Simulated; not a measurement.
# A run on Ti₂O that went wrong

Someone meant to compute Ti₂O with r2SCAN, plane waves and PAW and wrote this input.

```yaml
crystal:
  lattice:
    - [2.9193980238, 0.0, 0.0]
    - [-1.4596990119, 2.5282728524, 0.0]
    - [0.0, 0.0, 4.713]
  atoms:
    - { symbol: Ti, position: [0.6666666667, 0.3333333333, 0.27874] }
    - { symbol: Ti, position: [0.3333333333, 0.6666666667, 0.72126] }
    - { symbol: O, position: [0.0, 0.0, 0.0] }
basis:
  ecutwfc: 500
kpoints:
  mp_grid: { grid: [18, 18, 10] }
hamiltonian:
  xc: r2scan
scf:
  occupations: { method: gaussian, width: 0.1 }
  max_iter: 3
output:
  forces: true
  stress: true
  eigenvalues: true
```

Command:

```bash
dft run input.yaml --threads 1 --pin off --max-ram 2560MiB --backend cpu --events-out ev --progress --plain --runs-dir out
```

From the log (HF is the Harris–Foulkes energy, dr2 the density residual in eV):

```text
Pseudopotential: Ti, paw, valence charge 12, recommended cutoff 500 eV (meta_gga)
Pseudopotential: O, paw, valence charge 6, recommended cutoff 500 eV (meta_gga)
Crystal: 3 atoms, lattice volume = 34.787 Å³
Basis set: ecut = 500 eV, 881 PW (Γ), exchange–correlation on 96×96×144 points (64 copies of the dense FFT grid, shifted against one another)
Bands: 19, of which v1, the nominal top of the filled ones, is band 15 counted from 1 (14 counted from 0)
Symmetry: 12 space group operations
Space group: P-3m1 (ITA 164), of the structure as read, at distance tolerance 3.3e-5 Å
k-points: 330 of 3240
PAW frozen core: Ti, regenerated for the run's functional (the file was generated under x = pbe(κ = 0.804, μ = 0.2195), c = pbe(β = 0.0667))
PAW frozen core: O, regenerated for the run's functional (the file was generated under x = pbe(κ = 0.804, μ = 0.2195), c = pbe(β = 0.0667))
Initial density: superposition of atomic densities, corrected by the library's trained network
SCF iter   1: HF=-5580.480736 eV  Δρ=2.06e-2  dr2=1.42e-1  dr2_τ=1.09e-1
SCF iter   2: HF=-5580.606584 eV  Δρ=8.74e-3  dr2=2.75e-2  dr2_τ=2.10e-3
SCF iter   3: HF=-5580.607066 eV  Δρ=3.51e-3  dr2=6.02e-3  dr2_τ=4.19e-4
Error: did not converge after 3 iterations: dr2 = 6.02e-3 (threshold 1.00e-7), under the density mixer `msr1`, which `scf.mixing.algorithm: auto` chose by the deck's other keys (type `scf.mixing.algorithm: msr1` to keep it); raise `scf.max_iter`, which need not help a stalled SCF …
```

**Question.** Name the fault and the cure.

**Answer.** The fault is too few SCF iterations allowed. The limit came before the density residual met its threshold. The cure is a higher or no limit.

The change to the input:

```diff
 scf:
-  max_iter: 3
```

With the mended input the run converges and gives a pressure of 9.02 GPa, a largest force of 1.049 eV/Å, no gap.

The mended run took 14 s on 1 thread of Intel(R) Xeon(R) 6975P-C (Granite Rapids), on a shared host, peak memory 0.6 GiB.